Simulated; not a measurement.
**CaCN2: all-electron results**

```
Ca C N
1.0
     1.84653    1.06609    4.93877
    -1.84653    1.06609    4.93877
     0.00000   -2.13219    4.93877
Ca C N
1 1 2
Direct
  0.00000 0.00000 0.00000
  0.50000 0.50000 0.50000
  0.41697 0.41697 0.41697
  0.58303 0.58303 0.58303
```

Atom numbers follow the list: Ca1, C2, N3, N4.

Structure from Materials Project entry mp-4124 (possibly hypothetical), not relaxed further.

Computed with DFT, r2SCAN, all-electron LAPW, scalar-relativistic.

Settings: a Γ-centred 9×9×9 k mesh, Fermi–Dirac smearing of 0.02 eV, basis error target 1 meV/atom, no spin polarisation.

| Item | Value |
| --- | --- |
| Pressure at this cell | -0.97 GPa |
| Band gap | 3.98 eV, indirect from T (0.5, 0.5, 0.5) to Γ |
| Stress xx, yy, zz (compression positive) | -0.40, -0.40, -2.11 GPa |
| Largest force | 0.00465 Ha/bohr on N3 |
| Smallest direct gap on the path | 4.83 eV |
| Löwdin charges (with 0.31 e of the cell spilling out of the atomic basis, so their sizes and signs hang on that basis) | Ca1 1.72, C2 0.33, N3 -0.87 e |
| Volume per atom | 98.4 bohr³ |

Run time: the run behind this (4 atoms in its input) took 2.9 min of wall time on one thread (processor not recorded). The program was a development build.
